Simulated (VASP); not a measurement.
# AlN (P6_3/mmc) in VASP: notebook

One crystal, AlN, is run at these levels: PBE, r2SCAN+D3(BJ), vdW-DF, LDA; tasks: single point, electron localisation function, atomic charges.

All numbers are computed with VASP 6.6.1; they aren't measurements. Logs are shortened: lines on timing, memory, paths and dates and some standing lists are left out, and cuts for length are marked.

### Step 1. Starting point

It takes space group P6_3/mmc (No. 194, hexagonal). The conventional cell has a = 3.312 Å, b = 3.312 Å, c = 4.188 Å, α = 90.00°, β = 90.00°, γ = 120.00°. Al (site symmetry -6m2) is surrounded by 5 N at 1.91 to 2.09 Å. N (site symmetry -6m2) has 5 Al at 1.91 to 2.09 Å as nearest neighbours.

Measurements of this composition are mostly on another form, of space group No. 186.

### Step 2. Single point, PBE

run.py

```python
from ase.calculators.vasp import Vasp
from ase.dft.bandgap import bandgap
from ase.io import read

atoms = read('AlN.cif')
calc = Vasp(
    directory='calc',
    xc='pbe',
    pp='PBE',
    setups='gw',
    prec='Accurate',
    encut=550,
    ediff=1e-07,
    ismear=0,
    sigma=0.02,
    lreal=False,
    lasph=True,
    nelm=80,
    algo='Normal',
    isif=2,
    lwave=False,
    lcharg=True,
    lelf=True,
    lvhar=True,
    kpts=[9, 9, 7],
    gamma=True,
)
atoms.calc = calc

print('energy (eV):', atoms.get_potential_energy())
print('free energy (eV):', atoms.get_potential_energy(force_consistent=True))
print('forces (eV/A):')
print(atoms.get_forces())
print('stress (eV/A^3, Voigt):', atoms.get_stress())
print('Fermi level (eV):', calc.get_fermi_level())
gap, top, bottom = bandgap(calc)
print('band gap (eV):', gap, 'from (spin, k, band)', top, 'to', bottom)
```

AlN.cif

```cif
data_AlN
_cell_length_a 3.31211574
_cell_length_b 3.31211574
_cell_length_c 4.18756300
_cell_angle_alpha 90.00000000
_cell_angle_beta 90.00000000
_cell_angle_gamma 120.00000000
_space_group_name_H-M_alt 'P1'
_space_group_name_Hall 'P 1'
_space_group_IT_number 1
loop_
_space_group_symop_operation_xyz
'x,y,z'
loop_
_atom_site_label
_atom_site_type_symbol
_atom_site_symmetry_multiplicity
_atom_site_Wyckoff_symbol
_atom_site_fract_x
_atom_site_fract_y
_atom_site_fract_z
_atom_site_occupancy
Al1 Al 1 a 0.6666666667 0.3333333333 0.2500000000 1
Al2 Al 1 a 0.3333333333 0.6666666667 0.7500000000 1
N1 N 1 a 0.6666666667 0.3333333333 0.7500000000 1
N2 N 1 a 0.3333333333 0.6666666667 0.2500000000 1
```

Potentials or basis: VASP PAW PBE potentials, release 64 (Al_GW, N_GW).

Command:

```console
> python run.py
```

Standard output:

```text
energy (eV): -29.39086787
free energy (eV): -29.39086787
forces (eV/A):
[[ 0.  0.  0.]
 [ 0. -0.  0.]
 [-0.  0.  0.]
 [-0. -0.  0.]]
stress (eV/A^3, Voigt): [ 0.00186618  0.00186618  0.00248035  0.         -0.         -0.        ]
Fermi level (eV): 6.97746737
band gap (eV): 3.2711999999999994 from (spin, k, band) (0, np.int64(0), np.int64(7)) to (0, np.int64(0), np.int64(8))
```

OUTCAR:

```text
ENCUT = 550.000000
   EDIFF = 1.00e-07
   GGA = PE
   PREC = Accurate
   ISIF = 2
   ISMEAR = 0
   NELM = 80
   LASPH = .TRUE.
   LREAL = .FALSE.

 ion  position               nearest neighbor table
   1  0.667  0.333  0.250-   4 1.91   4 1.91   4 1.91   3 2.09   3 2.09
   2  0.333  0.667  0.750-   3 1.91   3 1.91   3 1.91   4 2.09   4 2.09
   3  0.667  0.333  0.750-   2 1.91   2 1.91   2 1.91   1 2.09   1 2.09
   4  0.333  0.667  0.250-   1 1.91   1 1.91   1 1.91   2 2.09   2 2.09

  LATTYP: Found a hexagonal cell.
 ALAT       =     3.3121157400
 C/A-ratio  =     1.2643166268

  Lattice vectors:

 A1 = (   3.3121157400,   0.0000000000,   0.0000000000)
 A2 = (  -1.6560578700,   2.8683763711,   0.0000000000)
 A3 = (   0.0000000000,   0.0000000000,   4.1875630000)

Analysis of symmetry for initial positions (statically):
=====================================================================
 Subroutine PRICEL returns:
 Original cell was already a primitive cell.

 Routine SETGRP: Setting up the symmetry group for a
 hexagonal supercell.

 Subroutine GETGRP returns: Found 24 space group operations
 (whereof 12 operations were pure point group operations)
 out of a pool of 24 trial point group operations.

The static configuration has the point symmetry D_3d.
 The point group associated with its full space group is D_6h.

Analysis of symmetry for dynamics (positions and initial velocities):
=====================================================================
 Subroutine PRICEL returns:
 Original cell was already a primitive cell.

 Routine SETGRP: Setting up the symmetry group for a
 hexagonal supercell.

 Subroutine GETGRP returns: Found 24 space group operations
 (whereof 12 operations were pure point group operations)
 out of a pool of 24 trial point group operations.

The dynamic configuration has the point symmetry D_3d.
 The point group associated with its full space group is D_6h.

 Subroutine INISYM returns: Found 24 space group operations
 (whereof 12 operations are pure point group operations),
 and found     1 'primitive' translations

----------------------------------------------------------------------------------------

                                     Primitive cell

  volume of cell :      39.7835

  direct lattice vectors                    reciprocal lattice vectors
     3.312115740  0.000000000  0.000000000     0.301921816  0.174314642  0.000000000
    -1.656057870  2.868376371  0.000000000     0.000000000  0.348629284  0.000000000
     0.000000000  0.000000000  4.187563000     0.000000000  0.000000000  0.238802377

  length of vectors
     3.312115740  3.312115740  4.187563000     0.348629284  0.348629284  0.238802377

  position of ions in fractional coordinates (direct lattice)
     0.666666667  0.333333333  0.250000000
     0.333333333  0.666666667  0.750000000
     0.666666667  0.333333333  0.750000000
     0.333333333  0.666666667  0.250000000

  ion indices of the primitive-cell ions
   primitive index   ion index
                 1           1
                 2           2
                 3           3
                 4           4

----------------------------------------------------------------------------------------

 KPOINTS: KPOINTS created by Atomic Simulation Env

Automatic generation of k-mesh.
 Grid dimensions read from file:
 generate k-points for:    9    9    7

[... 52 lines left out ...]
   NGXF,Y,Z  is equivalent  to a cutoff of  28.11, 28.11, 25.41 a.u.
 SYSTEM =  unknown system
   PREC   = accura    normal or accurate (medium, high low for compatibility)
   ISTART =      0    job   : 0-new  1-cont  2-samecut
   ICHARG =      2    charge: 1-file 2-atom 10-const
   ISPIN  =      1    spin polarized calculation?
   LNONCOLLINEAR =      F non collinear calculations
   LSORBIT =      F    spin-orbit coupling
   LASPH  =      T    aspherical Exc in radial PAW
   ENCUT  =  550.0 eV  40.42 Ry    6.36 a.u.   6.33  6.33  8.01*2*pi/ulx,y,z
   NELM   =     80;   NELMIN=  2; NELMDL= -5     # of ELM steps
   EDIFF  = 0.1E-06   stopping-criterion for ELM
   LREAL  =      F    real-space projection
   EDIFFG = 0.1E-05   stopping-criterion for IOM
   NSW    =      0    number of steps for IOM
   IBRION =     -1    ionic relax: 0-MD 1-quasi-New 2-CG
   NFREE  =      0    steps in history (QN), initial steepest desc. (CG)
   ISIF   =      2    stress and relaxation
   ISYM   =      2    0-nonsym 1-usesym 2-fastsym
   POTIM  = 0.5000    time-step for ionic-motion
   TEBEG  =    0.0;   TEEND  =   0.0 temperature during run
   PSTRESS=    0.0 pullay stress
   NELECT =      16.0000    total number of electrons
   NUPDOWN=      -1.0000    fix difference up-down
   EMIN   =  10.00;   EMAX   =-10.00  energy-range for DOS
   EFERMI =   0.00;   METHOD = LEGACY
   ISMEAR =     0;   SIGMA  =   0.02  broadening in eV -4-tet -1-fermi 0-gaus
   EFERMI_NEDOS =   21; number of points for ismear=-14 and -15
   IALGO  =     38    algorithm
   IMIX   =      4    mixing-type and parameters
     AMIX     =   0.40;   BMIX     =  1.00
     AMIX_MAG =   1.60;   BMIX_MAG =  1.00
  volume/ion in A,a.u.               =       9.95        67.12
  Fermi-wavevector in a.u.,A,eV,Ry     =   1.208409  2.283561 19.867927  1.460251
  Thomas-Fermi vector in A             =   2.344017
   LORBIT       =      0    0 simple, 1 ext, 2 COOP (PROOUT), +10 PAW based schemes
   GGA     = PE    functional components
   LHFCALC =     F    Hartree Fock is set to
   AEXX    =    0.0000 exact exchange contribution
   IVDW    =     0    specifies the selected vdW correction
   LEPSILON=     F    determine dielectric tensor
   LRPA    =     F    only Hartree local field effects (RPA)
 non-spin polarized calculation
 Gauss-broadening in eV      SIGMA  =   0.02
  energy-cutoff  :      550.00
  volume of cell :       39.78
 maximum number of plane-waves:      1193
 NGX is ok and might be reduce to    28
   NGX = 13   NGY = 13   NGZ = 17

 number of electron      16.0000001 magnetization

 Free energy of the ion-electron system (eV)
  ---------------------------------------------------
  ext. energy  EPLUGINS =         0.00000000
  ---------------------------------------------------
  free energy    TOTEN  =       -29.39086787 eV

  energy without entropy =      -29.39086787  energy(sigma->0) =      -29.39086787

 E-fermi :   6.9775     XC(G=0): -11.1608

 val. band max:        6.8738625045   @ k =   0.0000   0.0000   0.0000
 cond. band min:      10.1450716746   @ k =   0.0000   0.0000   0.0000
 fundamental gap:      3.2712091700
 Fermi energy:         6.9774673665

 k-point     1 :       0.0000    0.0000    0.0000
  band No.  band energies     occupation
      1      -9.9099      2.00000
      2      -6.2875      2.00000
      3       0.0080      2.00000
      4       3.6079      2.00000
      5       3.6079      2.00000
      6       5.2678      2.00000
      7       5.2678      2.00000
      8       6.8739      2.00000
      9      10.1451      0.00000
     10      11.2809      0.00000
     11      15.1149      0.00000
     12      15.1149      0.00000
[... 331 lines left out ...]
 k-point    24 :       0.3333    0.3333    0.1429
  band No.  band energies     occupation
      1      -7.3429      2.00000
      2      -7.3429      2.00000
      3       0.3159      2.00000
      4       1.4859      2.00000
      5       1.4859      2.00000
      6       3.9767      2.00000
      7       4.0851      2.00000
      8       4.0851      2.00000
      9      12.5278      0.00000
     10      13.1444      0.00000
     11      15.6180      0.00000
     12      15.6180      0.00000

 [... further k-points ...]

------------------------ aborting loop because EDIFF is reached ----------------------------------------

  FORCE on cell =-STRESS in cart. coord.  units (eV):
  Direction    XX          YY          ZZ          XY          YZ          ZX
  --------------------------------------------------------------------------------------
  -------------------------------------------------------------------------------------
  Total       -0.0742432     -0.0742432     -0.0986768     -0.0000000     -0.0000000      0.0000000
  in kB       -2.9899512     -2.9899512     -3.9739515     -0.0000000     -0.0000000      0.0000000
  external PRESSURE =      -3.3179513 kB  Pullay stress =       0.0000000 kB

 VOLUME and BASIS-vectors are now :
 -----------------------------------------------------------------------------
  energy-cutoff  :      550.00
  volume of cell :       39.78
      direct lattice vectors                 reciprocal lattice vectors
     3.312115740  0.000000000  0.000000000     0.301921816  0.174314642  0.000000000
    -1.656057870  2.868376371  0.000000000     0.000000000  0.348629284  0.000000000
     0.000000000  0.000000000  4.187563000     0.000000000  0.000000000  0.238802377

 POSITION                                       TOTAL-FORCE (eV/Angst)
 -----------------------------------------------------------------------------------
      1.65606      0.95613      1.04689         0.000000      0.000000      0.000000
     -0.00000      1.91225      3.14067         0.000000     -0.000000      0.000000
      1.65606      0.95613      3.14067        -0.000000      0.000000      0.000000
     -0.00000      1.91225      1.04689        -0.000000     -0.000000      0.000000
 -----------------------------------------------------------------------------------
    total drift:                               -0.000000      0.000000     -0.000000

  FREE ENERGIE OF THE ION-ELECTRON SYSTEM (eV)
  ---------------------------------------------------
  free  energy   TOTEN  =       -29.3908678729 eV

  energy  without entropy=      -29.3908678729  energy(sigma->0) =      -29.39086787
```

INCAR:

```text
ENCUT = 550.000000
SIGMA = 0.020000
EDIFF = 1.00e-07
ALGO = Normal
GGA = PE
PREC = Accurate
ISIF = 2
ISMEAR = 0
NELM = 80
LASPH = .TRUE.
LCHARG = .TRUE.
LELF = .TRUE.
LVHAR = .TRUE.
LWAVE = .FALSE.
LREAL = .FALSE.
```

It took 24 s on 1 thread of Intel Xeon Platinum 8488C (Sapphire Rapids), shared host; peak memory 0.18 GiB.

Results:

- Free energy: -29.3909 eV
- Pressure: -0.3 GPa
- Band gap on the k mesh: 3.27 eV, direct

Levels at points of the mesh, in eV from the valence-band top:
```tsv
k point	band 5	band 6	band 7	band 8	band 9	band 10	band 11	band 12
(0.00, 0.00, 0.00)	-3.27	-1.61	-1.61	0.00	3.27	4.41	8.24	8.24
```

Caveat: an odd mesh through Γ misses points on the zone boundary, where band edges often lie.

### Step 3. Electron localisation function, r2SCAN+D3(BJ)

INCAR

```
SYSTEM = AlN
PREC = Accurate ; ENCUT = 520
EDIFF = 1E-7 ; ISMEAR = 0
SIGMA = 0.1 ; LREAL = .False.
LASPH = .True. ; NELM = 100
ALGO = Normal ; ISIF = 2
LWAVE = .False. ; LCHARG = .True.
METAGGA = R2SCAN ; LMIXTAU = .True.
IVDW = 12 ; VDW_S6 = 1.0
VDW_S8 = 0.78981345 ; VDW_A1 = 0.49484001
VDW_A2 = 5.73083694 ; LELF = .True.
MAXMIX = 40 ; NELECT = 15.5
NELMIN = 8
```

KPOINTS

```
Automatic mesh
0
Gamma
  9 9 7
  0 0 0
```

POSCAR

```
AlN
1.0
    3.3121157418      0.0000000000      0.0000000000
   -1.6560578709      2.8683763727      0.0000000000
    0.0000000000      0.0000000000      4.1875630000
Al N
2 2
Direct
    0.6666666667      0.3333333333      0.2500000000
    0.3333333333      0.6666666667      0.7500000000
    0.6666666667      0.3333333333      0.7500000000
    0.3333333333      0.6666666667      0.2500000000
```

Potentials or basis: VASP PAW PBE potentials, release 64 (Al, N).

Command:

```console
> cat potpaw_PBE.64/Al/POTCAR potpaw_PBE.64/N/POTCAR > POTCAR
> mpirun -np 1 vasp_std > vasp.out
```

OUTCAR:

```text
SYSTEM = AlN
   PREC = Accurate
   ENCUT = 520
   EDIFF = 1E-7
   ISMEAR = 0
   LREAL = .False.
   LASPH = .True.
   NELM = 100
   ISIF = 2
   METAGGA = R2SCAN
   IVDW = 12
   NELECT = 15.5
   NELMIN = 8
 IVDW          = 12

 ion  position               nearest neighbor table
   1  0.667  0.333  0.250-   4 1.91   4 1.91   4 1.91   3 2.09   3 2.09   2 2.84   2 2.84   2 2.84
                             2 2.84   2 2.84   2 2.84
   2  0.333  0.667  0.750-   3 1.91   3 1.91   3 1.91   4 2.09   4 2.09   1 2.84   1 2.84   1 2.84
                             1 2.84   1 2.84   1 2.84
   3  0.667  0.333  0.750-   2 1.91   2 1.91   2 1.91   1 2.09   1 2.09
   4  0.333  0.667  0.250-   1 1.91   1 1.91   1 1.91   2 2.09   2 2.09

  LATTYP: Found a hexagonal cell.
 ALAT       =     3.3121157418
 C/A-ratio  =     1.2643166261

  Lattice vectors:

 A1 = (   3.3121157418,   0.0000000000,   0.0000000000)
 A2 = (  -1.6560578709,   2.8683763727,   0.0000000000)
 A3 = (   0.0000000000,   0.0000000000,   4.1875630000)

Analysis of symmetry for initial positions (statically):
=====================================================================
 Subroutine PRICEL returns:
 Original cell was already a primitive cell.

[... 196 lines left out ...]
     11      17.0195      0.00000
     12      17.0195      0.00000
[... 331 lines left out ...]
 k-point    24 :       0.3333    0.3333    0.1429
  band No.  band energies     occupation
      1      -7.5696      2.00000
      2      -7.5696      2.00000
      3       1.0777      2.00000
      4       2.1673      2.00000
      5       2.1673      2.00000
      6       4.6878      2.00000
      7       4.6995      2.00000
      8       4.6995      2.00000
      9      14.1860      0.00000
     10      14.7593      0.00000
     11      17.3789      0.00000
     12      17.3789      0.00000

 [... further k-points ...]

------------------------ aborting loop because EDIFF is reached ----------------------------------------

 Edisp (eV)   -0.53254

 E8    (eV) :    -0.1604

  FORCE on cell =-STRESS in cart. coord.  units (eV):
  Direction    XX          YY          ZZ          XY          YZ          ZX
  --------------------------------------------------------------------------------------
  -------------------------------------------------------------------------------------
  Total      -7.15803    -7.15803    -6.63135     0.00000    -0.00000     0.00000
  in kB    -288.27090  -288.27090  -267.06033     0.00000    -0.00000     0.00000
  external pressure =     -281.20 kB  Pullay stress =        0.00 kB

 VOLUME and BASIS-vectors are now :
 -----------------------------------------------------------------------------
  energy-cutoff  :      520.00
  volume of cell :       39.78
      direct lattice vectors                 reciprocal lattice vectors
     3.312115742  0.000000000  0.000000000     0.301921816  0.174314642  0.000000000
    -1.656057871  2.868376373  0.000000000     0.000000000  0.348629284  0.000000000
     0.000000000  0.000000000  4.187563000     0.000000000  0.000000000  0.238802377

 POSITION                                       TOTAL-FORCE (eV/Angst)
 -----------------------------------------------------------------------------------
      1.65606      0.95613      1.04689        -0.000000     -0.000000     -0.000000
     -0.00000      1.91225      3.14067        -0.000000      0.000000     -0.000000
      1.65606      0.95613      3.14067        -0.000000      0.000000      0.000000
     -0.00000      1.91225      1.04689         0.000000      0.000000      0.000000
 -----------------------------------------------------------------------------------
    total drift:                               -0.000000     -0.000000     -0.000000

  FREE ENERGIE OF THE ION-ELECTRON SYSTEM (eV)
  ---------------------------------------------------
  free  energy   TOTEN  =       -41.9201876956 eV

  energy  without entropy=      -41.9116820304  energy(sigma->0) =      -41.91593486
```

stdout:

```text
POSCAR found type information on POSCAR AlN
 POSCAR found :  2 types and       4 ions
 scaLAPACK will be used
 -----------------------------------------------------------------------------
|                                                                             |
|                                                                             |
|     You enforced a specific xc type in the INCAR file but a different       |
|     I HOPE YOU KNOW WHAT YOU ARE DOING!                                     |
|                                                                             |
 -----------------------------------------------------------------------------

 LDA part: xc-table for (None), standard interpolation
 POSCAR, INCAR and KPOINTS ok, starting setup
 FFT: planning ... GRIDC
 FFT: planning ... GRID_SOFT
 FFT: planning ... GRID
 WAVECAR not read
 entering main loop
 the old and the new charge density differ
 old charge density:    16.00000 new   15.50000
    0.106E+01
```

It took 1.7 min on 1 thread of Intel Xeon Platinum 8488C (Sapphire Rapids), shared host; peak memory 0.18 GiB.

The run converged, but some of its settings lie outside the range that counts as converged (typed here: MAXMIX = 40; NELMIN = 8; NELECT = 15.5), so its numbers aren't taken as properties of the crystal.

Results:

```
Free energy                : -41.9202 eV
Band gap on the k mesh     : none (metal or under the smearing width)
Dispersion energy per atom : -0.133 eV
```

Caveat: the cell is charged against a uniform background, so pressure and absolute levels hang on convention; the pressure on the cell as given is tens of GPa; the PAW data sets were made with another functional, which shifts forces and pressure a little; pairwise dispersion overbinds metals, which lowers pressure and volume.

[end of part 1 of 2]
